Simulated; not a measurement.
Input file:

```yaml
crystal:
  lattice:
    - [5.394641, -0.025596, -0.280286]
    - [0.024887, 5.045005, -0.008612]
    - [-0.300534, 0.009446, 5.05262]
  atoms:
    - { symbol: Ta, position: [0.2069167464, 0.7974095677, 0.324882119] }
    - { symbol: Ta, position: [0.2831877653, 0.2973734579, 0.7724884612] }
    - { symbol: In, position: [0.780204491, 0.8573255136, 0.7809079819] }
    - { symbol: In, position: [0.7099443571, 0.3573660249, 0.3164619033] }
    - { symbol: O, position: [0.9823976682, 0.0957431355, 0.5191329006] }
    - { symbol: O, position: [0.0590433496, 0.5876387214, 0.6144198713] }
    - { symbol: O, position: [0.1511998423, 0.0569800801, 0.01256123] }
    - { symbol: O, position: [0.5076841919, 0.5957820022, 0.5782664868] }
    - { symbol: O, position: [0.8702564997, 0.6905111294, 0.1557675872] }
    - { symbol: O, position: [0.3389758559, 0.5570112715, 0.0847721188] }
    - { symbol: O, position: [0.6199078947, 0.1905317564, 0.9415999421] }
    - { symbol: O, position: [0.431096398, 0.0876588361, 0.482909238] }
basis:
  ecutwfc: 500
kpoints:
  mp_grid: { grid: [4, 5, 5] }
hamiltonian:
  xc: r2scan
scf:
  occupations: { method: gaussian, width: 0.02 }
  n_extra_bands: 8
output:
  forces: true
  stress: true
  eigenvalues: true
  populations: true
  dos:
    method: { smearing: { sigma: 0.1, scheme: gaussian } }
    projected: true
    de: 0.02
  write_density: true
  write_potential: true
  elf: true
  volumetric_format: npy
```

Command:
```bash
dft run input.yaml --threads 2 --pin off --max-ram 4096MiB --backend cpu --events-out ev --progress --plain --runs-dir out
```

Theory: DFT r2SCAN, scalar-relativistic, plane waves, PAW.

Abridged output (final results; tables in files aren't shown):

```
SCF 1 converged in 9 iterations: F = -35670.905610 eV  dr2 = 7.02e-9
SCF converged after 9 iterations
Free energy (F): -35670.905610 eV
Harris-Foulkes:  -35670.905610 eV  (|F-HF|=1.99e-9)
Internal energy: -35670.905610 eV  (E = F + TS)
E sigma→0 (E₀):  -35670.905610 eV
Fermi energy:    11.674687 eV
--- Per-component energies (eV) ---
  E_band       = -371.541906
  E_kinetic    = 2634.527196
  E_local      = -5914.290926  (includes V_loc(G=0)·N_el)
  E_nonlocal   = 1153.067191
  E_hartree    = 2173.493839
  E_xc         = -1394.541280
  E_vxc        = -1496.082274  (∫ρ·V_xc dr)
  E_paw        = -26510.235931  (= ΣΔE_a)
  E_vpaw       = -1185.080651  (= ΣTr[D̂ρ^β])
  E_aug_tail   = 0.008471  (compensation charges beyond the density's cutoff)
  E_vtau       = 89.321396  (kinetic-family band-sum trace: ∫τ·v_τ [+ j·A + Jᵃ·Aᵃ] dr)
  E_ewald      = -7813.097176
  E_core_change = 0.163004  (= ΣΔE_core)
  E_smearing   =  0.000000  (= −TS)
--- Forces (eV/Å), atoms counted from 1 ---
  atom   1  Ta     0.02101939    -0.04289024    -0.00051846
  atom   2  Ta    -0.01823812    -0.04312579     0.00266017
  atom   3  In    -0.00151676    -0.00337885     0.00860282
  atom   4  In     0.00061825    -0.00232445    -0.00996116
  atom   5  O     -0.03503191    -0.00233290    -0.00552559
  atom   6  O      0.00275712     0.02353706     0.04493867
  atom   7  O     -0.01812964     0.02203994    -0.00497977
  atom   8  O      0.03660434    -0.00322760     0.00468121
  atom   9  O     -0.01944185     0.00445515     0.00083110
  atom  10  O      0.01766962     0.01922735     0.00505366
  atom  11  O      0.01871655     0.00406292    -0.00111059
  atom  12  O     -0.00503034     0.02390271    -0.04467676
--- Stress (GPa, compression-positive) ---
        0.197801      -0.024690      -0.076216
       -0.024692      -0.103501       0.011114
       -0.076217       0.011112       0.014851
  P = ⅓ Tr σ = 0.0364 GPa (0.364 kbar)
--- Band table (eV; the first three rows and the last of 51) ---
  k-point 0: bands = ["-59.4276", "-59.4197", "-25.3930", "-25.3667", "-25.2930", "-25.2149", "-25.1833", "-25.1598", "-9.5069", "-8.1971", "-8.0219", "-7.8301", "-7.7805", "-7.5443", "-7.5255", "-7.4078", "-2.7965", "-2.7850", "-2.7279", "-2.6676", "-2.6129", "-2.6056", "-2.4709", "-2.3570", "-2.1959", "-2.0870", "3.3950", "4.2217", "4.7272", "5.3934", "5.4031", "5.6117", "5.7968", "6.2443", "6.3357", "6.6351", "6.8568", "6.9269", "7.3976", "7.6797", "7.9702", "8.6699", "9.0036", "9.0312", "9.3646", "9.4110", "9.5248", "9.7695", "9.7762", "9.9633", "13.7108", "14.0180", "14.4712", "14.4872", "15.2539", "16.3766", "16.5431", "17.6606"]
  k-point 1: bands = ["-59.4273", "-59.4201", "-25.3816", "-25.3521", "-25.2958", "-25.2169", "-25.1927", "-25.1738", "-9.3855", "-8.1957", "-8.0159", "-7.9110", "-7.8077", "-7.5804", "-7.5367", "-7.3986", "-2.8205", "-2.7641", "-2.7054", "-2.6849", "-2.6208", "-2.5809", "-2.4901", "-2.3491", "-2.2563", "-2.0554", "3.5432", "4.0878", "4.7791", "4.9263", "5.3602", "5.6439", "6.1237", "6.3847", "6.4205", "6.5155", "6.9667", "7.0150", "7.6687", "7.8051", "8.0699", "8.5980", "8.8507", "8.9779", "9.0720", "9.3462", "9.4974", "9.6472", "9.8088", "9.8632", "13.7564", "13.8324", "14.7527", "14.7885", "15.4344", "16.0445", "16.9037", "17.3822"]
  k-point 2: bands = ["-59.4266", "-59.4208", "-25.3530", "-25.3257", "-25.3065", "-25.2198", "-25.2103", "-25.2015", "-9.1134", "-8.2566", "-8.1012", "-7.9936", "-7.8958", "-7.5589", "-7.5547", "-7.3843", "-2.8496", "-2.7213", "-2.7153", "-2.6580", "-2.6320", "-2.5401", "-2.5251", "-2.3827", "-2.3163", "-2.0190", "3.5715", "4.0628", "4.7952", "4.8674", "5.1858", "5.7116", "6.0690", "6.3944", "6.5210", "6.8588", "7.0228", "7.2063", "7.7865", "7.9448", "8.2642", "8.5796", "8.6455", "8.8297", "8.9525", "9.1535", "9.3222", "9.4758", "9.7562", "9.9074", "13.3862", "13.8898", "15.0427", "15.4229", "15.7703", "15.9289", "16.7323", "17.3330"]
  k-point 50: bands = ["-59.4248", "-59.4226", "-25.3766", "-25.3445", "-25.2747", "-25.2484", "-25.1966", "-25.1761", "-8.8000", "-8.5128", "-8.1828", "-8.0500", "-7.6952", "-7.6545", "-7.5488", "-7.4946", "-2.7990", "-2.7832", "-2.6724", "-2.6439", "-2.5871", "-2.5740", "-2.5348", "-2.4537", "-2.2360", "-2.1598", "4.5313", "4.8056", "5.0758", "5.1882", "5.5172", "5.6977", "5.9185", "5.9948", "6.4402", "6.6513", "7.0493", "7.2549", "7.3512", "7.5742", "7.8575", "8.1172", "8.2459", "8.4710", "8.7360", "8.9882", "9.0975", "9.2847", "9.5905", "9.6999", "14.3549", "14.4670", "15.0817", "15.1957", "15.7455", "16.0613", "16.5615", "16.8942"]
--- Löwdin populations: 12 sites ---
  site symbol q [e]
     0     Ta     11.1217
     1     Ta     11.1217
     2     In     11.7625
     3     In     11.7625
     4      O      6.7740
     5      O      6.7078
     6      O      6.6761
     7      O      6.7740
     8      O      6.7520
     9      O      6.6760
    10      O      6.7520
    11      O      6.7077
  spilling = 0.004120 (of n_electrons = 100.000000)
```

The calculation finished and met its thresholds.

The run took 2.6 min on 2 threads of Arm Neoverse N1, with other jobs on the host, peak memory 0.82 GiB.

Spin–orbit coupling is left out, which can shift energies with elements as heavy as these.